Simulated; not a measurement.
**CaFeAsF (P4/nmm): electronic heat capacity from the density of states**

Level of theory: DFT PBE, scalar-relativistic, plane waves, PAW.

Settings: cutoff 420 eV, Γ-centred mesh 10×10×4 on the computed 8-atom cell, Gaussian smearing of 0.10 eV; collinear spin from starting moments 0 0 -0.16 -0.16 0.01 0.01 0 0 μB.

Relaxed cell: P4/nmm, a = 3.888 Å, b = 3.888 Å, c = 8.355 Å, α = 90.00°, β = 90.00°, γ = 90.00°, 8 atoms in the primitive cell. Whether it is the stable form of this composition wasn't checked.

The density of states at the Fermi level is 3.409 states/eV in the cell of 8 atoms (2 formula units; both spins, tetrahedra on a 15×15×6 mesh). The run ends with a moment of -0.14 μB a cell (largest on a site 0.08 μB), and the figure is for this state; a paramagnetic sample can have a quite different one.

Q: What Sommerfeld coefficient does this give?

A: Per formula unit N(E_F) = 1.704 states/eV. γ = (π²/3) k_B² N(E_F) N_A = 2.357 mJ/(mol K²) per state/eV, so γ = 4.0 mJ/(mol K²), a mole of formula units. This is the bare band result: a measured γ of the same phase and magnetic order is as a rule larger by a factor 1 + λ from phonons and spin fluctuations. N(E_F) at one energy is sensitive to the mesh where the density of states has sharp peaks.

Only this magnetic start was tried.

Cost: 1 run of about 3.8 core-minutes, on AMD EPYC 7B13 (Zen 3) (shared hosts).